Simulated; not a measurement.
# CrN (F-43m): convergence with k mesh

Aim: find how far k mesh must go before the results for CrN settle, at LDA. This setting moves, with any that are tied to it; all else stays.

Everything below comes from runs of the program. Logs are shortened: lines on timing, memory, paths and dates and some standing lists are left out, and cuts for length are marked.

**1. Starting point**

It takes space group F-43m (No. 216, cubic). Conventional cell: a = 4.400 Å, b = 4.400 Å, c = 4.400 Å, α = 90.00°, β = 90.00°, γ = 90.00°. Cr (site symmetry -43m) is surrounded by 4 N at 1.91 Å. N (site symmetry -43m) has 4 Cr at 1.91 Å as nearest neighbours.

The cell comes from a database or a generator and needn't be the stable form of this composition.

**2. With k mesh 3 × 3 × 3**

Input file input.yaml:

```yaml
crystal:
  lattice:
    - [0.0, 2.19985822, 2.19985822]
    - [2.19985822, 0.0, 2.19985822]
    - [2.19985822, 2.19985822, 0.0]
  atoms:
    - { symbol: Cr, position: [0.75, 0.75, 0.75], spin: 3.0 }
    - { symbol: "N", position: [0.0, 0.0, 0.0] }
hamiltonian:
  xc: lda
  pseudopotentials: { kind: paw }
magnetization:
  spin_polarized: true
kpoints:
  mp_grid: { grid: [3, 3, 3] }
scf:
  occupations: { method: fermi_dirac, width: 0.05 }
output:
  forces: true
  stress: true
  eigenvalues: true
```

Potentials or basis: built-in PAW.

Started as:

```sh
$ dft run input.yaml --threads 2 --pin off --max-ram 5632MiB --backend cpu --events-out ev --progress --plain --runs-dir out
```

The log of the run:

```text
Warning: RAYON_NUM_THREADS=2 ignored (pool sized by the plan → 2); use --threads N
Engine: dft, aarch64-unknown-linux-gnu
Pseudopotentials: kind: paw
Pseudopotential: Cr, paw, valence charge 14, recommended cutoff 420 eV (normal), Cr.paw
Pseudopotential: N, paw, valence charge 5, recommended cutoff 420 eV (normal), N.paw
Functional definition: SPW92
  exchange = slater_x
  correlation = pw_c
Crystal: 2 atoms, lattice volume = 21.292 Å³
Basis set: ecut = 420 eV, 411 PW (Γ)
Bands: 15, of which v1, the nominal top of the filled ones, is band 10 counted from 1 (9 counted from 0)
Symmetry: 24 space group operations
Space group: F-43m (ITA 216), of the structure as read, at distance tolerance 2.8e-5 Å
Magnetic group: BNS 216.74 (UNI 1576), of the structure as read, at distance tolerance 2.8e-5 Å
k-points: 4 of 27 (time reversal used)
Non-local potential: Cr, projectors of the file, l = 0: 3, l = 1: 2, l = 2: 3, l = 3: 1
Non-local potential: N, projectors of the file, l = 0: 2, l = 1: 2, l = 2: 1
PAW form: soft (Blöchl's): semilocal exchange-correlation on the pseudo side does not see the compensation charge
PAW frozen core: Cr, regenerated for the run's functional, and the local potential with it (the file was generated under x = pbe(κ = 0.804, μ = 0.2195149727645171), c = pbe(β = 0.06672455060314922))
PAW frozen core: N, regenerated for the run's functional, and the local potential with it (the file was generated under x = pbe(κ = 0.804, μ = 0.2195149727645171), c = pbe(β = 0.06672455060314922))
PAW one-centre angular grid: Cr, 590 points (default); XC on 64 Gauss nodes
PAW one-centre angular grid: N, 110 points (default); XC on 64 Gauss nodes
Initial density: superposition of atomic densities (chi_scale 0.1, normalization cell, long waves kept (reshape's long-wave potential 0.00 eV rms))
Starting moments: Σ|m| = 3 μB on 1 of 2 sites
Initial wavefunctions: pseudopotential atomic-orbital guess
Functional: x = slater, c = lda
SCF iter   1: F=—  HF=-3700.143982 eV  |F-HF|=—  |Δ(HF+E_count)|=         —  Δρ=1.34e-1 (↑1.34e-1 ↓5.82e-2)  dr2=5.20e0  dr2_m=9.55e-1  M=1.667 μB ∫|m|=1.732 μB  β_m=0.30  ethr=3.10e-3  ⟨swp⟩=3.5  Hψ=521  notcnv=0
Mixer restart at iter 1: flushing history
[... 13 lines left out ...]
SCF 1 converged in 12 iterations: F = -3698.145529 eV  dr2 = 1.81e-10
SCF converged after 12 iterations
Magnetization: 1.6240 μB (10.3120 up, 8.6880 down)
Absolute magnetization: 1.7870 μB (∫|ρ↑−ρ↓|, with the PAW one-centre terms)
Spin contamination: 0.0188 ħ² per cell (⟨S²⟩ above its minimum at these occupations)
Per-site moments (μB) at R_I (Å): [(1.354493525903353, 0.7858674050881566), (-0.07404203431396372, 0.7858674050881566)]
Free energy (F): -3698.145529 eV
Harris-Foulkes:  -3698.145529 eV  (|F-HF|=1.71e-10)
Internal energy: -3698.126987 eV  (E = F + TS)
E sigma→0 (E₀):  -3698.136258 eV
Entropy (-TS):   -0.018542 eV (-9.271 meV/atom)
Fermi energy:    13.656358 eV
--- Per-component energies (eV) ---
  E_band       = -213.185825
  E_kinetic    = 470.587322
  E_local      = -1702.502688  (includes V_loc(G=0)·N_el)
  E_nonlocal   = 131.181205
  E_hartree    = 699.808524
  E_xc         = -196.668910
  E_vxc        = -251.962944  (∫ρ·V_xc dr)
  E_paw        = -1259.135597  (= ΣΔE_a)
  E_vpaw       = -260.106621  (= ΣTr[D̂ρ^β])
  E_aug_tail   = 0.000432  (compensation charges beyond the density's cutoff)
  E_ewald      = -1841.842444
  E_core_change = 0.445169  (= ΣΔE_core)
  E_smearing   = -0.018542  (= −TS)
  E_closure    = -0.000000  (closes the sum)
  Σ components = -3698.145529   (vs F -3698.145529, Δ=0.00e0)
--- Forces (eV/Å), atoms counted from 1 ---
  atom   1  Cr     0.00000000    -0.00000000     0.00000000
  atom   2  N     -0.00000000     0.00000000     0.00000000
  max |Σ_I F_I| component: 1.64e-16 eV/Å
--- Stress (GPa, compression-positive) ---
      -20.577749       0.000000       0.000000
       -0.000000     -20.577749      -0.000000
        0.000000      -0.000000     -20.577749
  P = ⅓ Tr σ = -20.5777 GPa (-205.777 kbar)
--- Band table (eV; the first three rows and the last of 8) ---
  k-point 0 ↑: bands = ["-58.9324", "-30.5637", "-30.5637", "-30.5637", "-2.9831", "7.6875", "7.6875", "7.6875", "12.1527", "12.1527", "16.0078", "17.4325", "17.4325", "17.4325", "28.3701"]
  k-point 1 ↑: bands = ["-58.9187", "-30.6850", "-30.5814", "-30.5814", "-1.9867", "6.8797", "8.1001", "8.1001", "12.2407", "12.2407", "14.2849", "16.4326", "16.4326", "19.7659", "23.3372"]
  k-point 2 ↑: bands = ["-58.9142", "-30.6824", "-30.6081", "-30.6081", "-1.6710", "6.3602", "8.7563", "8.7563", "11.1553", "12.6349", "15.0759", "15.0759", "15.2364", "19.8191", "25.4054"]
  k-point 3 ↓: bands = ["-57.2424", "-29.0804", "-29.0475", "-28.9861", "-1.3117", "7.4612", "8.4972", "9.1312", "12.3534", "13.8210", "14.8275", "15.6952", "16.4429", "22.8041", "24.0700"]
```

Wall time 0.55 s (2 threads of Arm Neoverse V2, shared host); peak memory 0.26 GiB.

Results:

| Item | Value |
| --- | --- |
| Free energy | -3698.1455 eV |
| Pressure | -20.6 GPa |
| Band gap on the k mesh | none (metal or under the smearing width) |
| Net moment | 1.62 μB per cell |
| Absolute moment | 1.79 μB per cell |
| Site moments | Cr +1.35; N -0.07 μB |

**3. With k mesh 4 × 4 × 4**

Edit input.yaml of step 2 so:

```diff
@@ -14,3 +14,3 @@
 kpoints:
-  mp_grid: { grid: [3, 3, 3] }
+  mp_grid: { grid: [4, 4, 4] }
 scf:
```

Potentials or basis: built-in PAW.

Started as:

```sh
$ dft run input.yaml --threads 2 --pin off --max-ram 5632MiB --backend cpu --events-out ev --progress --plain --runs-dir out
```

Run time: 0.69 s. Hardware: 2 threads of Arm Neoverse V2, shared host; peak memory 0.26 GiB.

What came out:

```yaml
Free_energy: -3697.9195 eV
Pressure: -16.6 GPa
Band_gap_on_the_k_mesh: none (metal or under the smearing width)
Net_moment: 1.78 μB per cell
Absolute_moment: 1.98 μB per cell
Site_moments: Cr +1.51; N -0.09 μB
```

**4. With k mesh 5 × 5 × 5**

Edit input.yaml of step 3 so:

```diff
@@ -14,3 +14,3 @@
 kpoints:
-  mp_grid: { grid: [4, 4, 4] }
+  mp_grid: { grid: [5, 5, 5] }
 scf:
```

Started as:

```sh
$ dft run input.yaml --threads 2 --pin off --max-ram 5632MiB --backend cpu --events-out ev --progress --plain --runs-dir out
```

Run time: 0.82 s. Hardware: 2 threads of Arm Neoverse V2, shared host; peak memory 0.26 GiB.

What came out:

- Free energy: -3697.9333 eV
- Pressure: -21.4 GPa
- Band gap on the k mesh: none (metal or under the smearing width)
- Net moment: 1.30 μB per cell
- Absolute moment: 1.49 μB per cell
- Site moments: Cr +1.13; N -0.09 μB

**5. With k mesh 6 × 6 × 6**

Edit input.yaml of step 4 so:

```diff
@@ -14,3 +14,3 @@
 kpoints:
-  mp_grid: { grid: [5, 5, 5] }
+  mp_grid: { grid: [6, 6, 6] }
 scf:
```

Started as:

```sh
$ dft run input.yaml --threads 2 --pin off --max-ram 5632MiB --backend cpu --events-out ev --progress --plain --runs-dir out
```

Run time: 1 s. Hardware: 2 threads of Arm Neoverse V2, shared host; peak memory 0.27 GiB.

What came out:

```yaml
Free_energy: -3697.9298 eV
Pressure: -17.3 GPa
Band_gap_on_the_k_mesh: none (metal or under the smearing width)
Net_moment: 1.76 μB per cell
Absolute_moment: 1.93 μB per cell
Site_moments: Cr +1.47; N -0.08 μB
```

**6. With k mesh 8 × 8 × 8**

Edit input.yaml of step 5 so:

```diff
@@ -14,3 +14,3 @@
 kpoints:
-  mp_grid: { grid: [6, 6, 6] }
+  mp_grid: { grid: [8, 8, 8] }
 scf:
```

Potentials or basis: built-in PAW.

Started as:

```sh
$ dft run input.yaml --threads 2 --pin off --max-ram 5632MiB --backend cpu --events-out ev --progress --plain --runs-dir out
```

Run time: 1.5 s. Hardware: 2 threads of Arm Neoverse V2, shared host; peak memory 0.28 GiB.

It converged, with:

- Free energy: -3697.9282 eV
- Pressure: -18.4 GPa
- Band gap on the k mesh: none (metal or under the smearing width)
- Net moment: 1.63 μB per cell
- Absolute moment: 1.82 μB per cell
- Site moments: Cr +1.38; N -0.08 μB

**7. With k mesh 9 × 9 × 9**

Edit input.yaml of step 6 so:

```diff
@@ -14,3 +14,3 @@
 kpoints:
-  mp_grid: { grid: [8, 8, 8] }
+  mp_grid: { grid: [9, 9, 9] }
 scf:
```

Started as:

```sh
$ dft run input.yaml --threads 2 --pin off --max-ram 5632MiB --backend cpu --events-out ev --progress --plain --runs-dir out
```

Wall time 2.1 s (2 threads of Arm Neoverse V2, shared host); peak memory 0.28 GiB.

The run converged. Its results:

| Quantity | Value |
| --- | --- |
| Free energy | -3697.9236 eV |
| Pressure | -17.3 GPa |
| Band gap on the k mesh | none (metal or under the smearing width) |
| Net moment | 1.73 μB per cell |
| Absolute moment | 1.91 μB per cell |
| Site moments | Cr +1.45; N -0.08 μB |

**8. With k mesh 12 × 12 × 12**

Edit input.yaml of step 7 so:

```diff
@@ -14,3 +14,3 @@
 kpoints:
-  mp_grid: { grid: [9, 9, 9] }
+  mp_grid: { grid: [12, 12, 12] }
 scf:
```

Started as:

```sh
$ dft run input.yaml --threads 2 --pin off --max-ram 5632MiB --backend cpu --events-out ev --progress --plain --runs-dir out
```

It took 3.3 s on 2 threads of Arm Neoverse V2, shared host; peak memory 0.31 GiB.

The run converged. Its results:

```yaml
Free_energy: -3697.9264 eV
Pressure: -17.5 GPa
Band_gap_on_the_k_mesh: none (metal or under the smearing width)
Net_moment: 1.71 μB per cell
Absolute_moment: 1.90 μB per cell
Site_moments: Cr +1.44; N -0.08 μB
```

**9. With k mesh 14 × 14 × 14**

Edit input.yaml of step 8 so:

```diff
@@ -14,3 +14,3 @@
 kpoints:
-  mp_grid: { grid: [12, 12, 12] }
+  mp_grid: { grid: [14, 14, 14] }
 scf:
```

Potentials or basis: built-in PAW.

Started as:

```sh
$ dft run input.yaml --threads 2 --pin off --max-ram 5632MiB --backend cpu --events-out ev --progress --plain --runs-dir out
```

Run time: 4.5 s. Hardware: 2 threads of Arm Neoverse V2, shared host; peak memory 0.34 GiB.

It converged, with:

| Property | Result |
| --- | --- |
| Free energy | -3697.9260 eV |
| Pressure | -17.6 GPa |
| Band gap on the k mesh | none (metal or under the smearing width) |
| Net moment | 1.70 μB per cell |
| Absolute moment | 1.89 μB per cell |
| Site moments | Cr +1.43; N -0.08 μB |

**10. With k mesh 17 × 17 × 17**

Edit input.yaml of step 9 so:

```diff
@@ -14,3 +14,3 @@
 kpoints:
-  mp_grid: { grid: [14, 14, 14] }
+  mp_grid: { grid: [17, 17, 17] }
 scf:
```

Started as:

```sh
$ dft run input.yaml --threads 2 --pin off --max-ram 5632MiB --backend cpu --events-out ev --progress --plain --runs-dir out
```

It took 7 s on 2 threads of Arm Neoverse V2, shared host; peak memory 0.39 GiB.

The run converged. Its results:

| Quantity | Value |
| --- | --- |
| Free energy | -3697.9266 eV |
| Pressure | -17.6 GPa |
| Band gap on the k mesh | none (metal or under the smearing width) |
| Net moment | 1.71 μB per cell |
| Absolute moment | 1.89 μB per cell |
| Site moments | Cr +1.43; N -0.08 μB |

**11. Summary**

```
      k mesh  energy less the tightest run, at zero smearing (meV/atom)  pressure (GPa)  absolute moment (μB)  SCF cycles  CPU time (s)  peak memory (GiB)
   3 × 3 × 3                                                    -108.17          -20.58                  1.79          12          0.88               0.26
   4 × 4 × 4                                                       3.95          -16.56                  1.98          11           1.1               0.26
   5 × 5 × 5                                                      -2.42          -21.41                  1.49          12           1.4               0.26
   6 × 6 × 6                                                      -2.44          -17.29                  1.93          11           1.8               0.27
   8 × 8 × 8                                                      -1.06          -18.40                  1.82          11           2.8               0.28
   9 × 9 × 9                                                       2.07          -17.31                  1.91          13           3.8               0.28
12 × 12 × 12                                                       0.18          -17.53                  1.90          11           6.1               0.31
14 × 14 × 14                                                       0.48          -17.62                  1.89          11           8.6               0.34
17 × 17 × 17                                                       0.00          -17.63                  1.89          11            13               0.39
```

Against the tightest run, the energy stays within 1 meV/atom from 12 × 12 × 12 on; the pressure stays within 0.1 GPa from 14 × 14 × 14 on; the absolute moment stays within 0.02 μB from 12 × 12 × 12 on. Meshes of other sizes hit other points, so gaps and Fermi surfaces needn't settle smoothly. The tightest run that finished is the yardstick and may itself not be fully converged.

Caveats: so large a pressure means that the cell lies far from this level's equilibrium, or that cutoff or potentials fall short; a cell with one magnetic atom can't hold antiferromagnetic order, which such compounds often take; the PAW data sets come from PBE, with cores solved anew for the run's functional, which leaves a small shift of forces and pressure.
